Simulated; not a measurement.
# CuO: the effect of pseudo set

CuO:

```
Cu O
1.0
     2.30558   -1.72961    0.07281
     2.31576    1.74354    0.04815
    -0.70809   -0.03897    5.12907
Cu O
2 2
Direct
  0.01425 0.47965 0.06043
  0.47088 0.15407 0.47412
  0.56927 0.29603 0.26394
  0.44560 0.57025 0.70150
```

The cell isn't the ideal one: all atoms moved at random, sigma 0.25 Å a component, cell strained at random, sigma 0.03.

Alike in all runs:

| Item | Value |
| --- | --- |
| Program | unnamed code |
| Task | band structure |
| Functional | PBE |
| k mesh | 10 × 10 × 5 |
| Occupations | fermi-dirac, width 0.05 eV |
| Spin | no spin polarisation |

```tsv
pseudo set	cutoff	pressure (GPa)	largest force (eV/Å)
built-in PAW	420 eV (not typed: the program's choice for these potentials)	97.2	42.02
built-in PAW accurate	1050 eV	97.7	42.11
SSSP efficiency PAW	1225 eV	100.8	43.68
JTH PAW	1380 eV (not typed: the program's choice for these potentials)	97.7	41.79
SPMS NC	1034 eV (not typed: the program's choice for these potentials)	?	?
PseudoDojo standard	1252 eV	97.7	42.10
PseudoDojo stringent	1415 eV	97.6	42.09
built-in PAW earlier set	930 eV (not typed: the program's choice for these potentials)	97.8	42.18
NC	1252 eV (not typed: the program's choice for these potentials)	97.6	41.95
```

**Question.** What does the run with pseudo set SPMS NC give?

**Answer.** Pressure 99.3 GPa; largest force 42.62 eV/Å.

Caveats: the cell as given lies far from equilibrium; the run has no spin polarisation; forces of over 1 eV/Å show positions far from the minimum, so gaps and moduli don't describe the material at rest.

The runs don't all hold the same shells in valence.

Time and hardware: 9 timed runs behind this (PBE band structure; inputs of 4 atoms) took 35 s to 2.7 min of wall time each (median 1.9 min), on 2 threads of Arm Neoverse V1. Launch command: `dft run input.yaml --threads 2 --pin off --max-ram 5632MiB --backend cpu --events-out ev --progress --plain --runs-dir out`. The hosts were shared, and the program was a development build.
